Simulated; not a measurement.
Li3Bi, one cell by several methods

```yaml
crystal:
  lattice:
    - [0.00000, 3.34550, 3.34550]
    - [3.34550, 0.00000, 3.34550]
    - [3.34550, 3.34550, 0.00000]
  atoms:
    - { symbol: Li, position: [0.75000, 0.75000, 0.75000] }
    - { symbol: Li, position: [0.50000, 0.50000, 0.50000] }
    - { symbol: Li, position: [0.25000, 0.25000, 0.25000] }
    - { symbol: Bi, position: [0.00000, 0.00000, 0.00000] }
```

Atom numbers follow the list: Li1, Li2, Li3, Bi4.

Structure from Materials Project entry mp-23222 (possibly hypothetical), not relaxed further.

Spin–orbit coupling is left out, though it moves levels of the heavy atoms by tenths of an eV or more.

All numbers are computed: DFT, r2SCAN, PAW with the program's default frozen-core files, scalar-relativistic; DFT, r2SCAN, all-electron PAW with datasets made for the crystal, scalar-relativistic; DFT, r2SCAN, all-electron LAPW, scalar-relativistic.

For PAW: a Γ-centred 8×8×8 k mesh, Fermi–Dirac smearing of 0.01 eV, cutoff 500 eV, no spin polarisation; the PAW files were made with PBE, and the program remakes their frozen cores for this functional. The crystal-made all-electron datasets (AE datasets) take a cutoff of 260 eV at this cell. LAPW targets a basis error of 1 meV/atom. The runs share mesh, smearing and spin set-up. Plane-wave (PAW) pressures include the program's estimate of the Pulay term.

Stress and pressure are positive in compression.

Levels count from the top of the valence band.

```
                      quantity     PAW  AE datasets    LAPW
                pressure (GPa)    0.14         0.14    0.15
                 band gap (eV)   0.764        0.765   0.765
highest filled level at W (eV)  -2.564       -2.562  -2.562
  lowest empty level at W (eV)   2.899        2.901   2.901
highest filled level at K (eV)  -1.838       -1.838  -1.838
  lowest empty level at K (eV)   1.601        1.602   1.603
highest filled level at Γ (eV)  -0.006       -0.006  -0.006
  lowest empty level at Γ (eV)   1.583        1.583   1.583
```

PAW's pressure differs from the LAPW value by about 0.01 GPa or less. Datasets made for the crystal and LAPW share parts of one code, so their agreement isn't an independent check.

Timing: 3 timed runs behind this (inputs of 4 atoms) took 14 to 49 s of wall time each, on one thread (processor not recorded). Launch command: `dft run input.yaml --threads 1 --pin off --max-ram 4096MiB --backend cpu --events-out ev --progress --plain --runs-dir out`. The program was a development build.
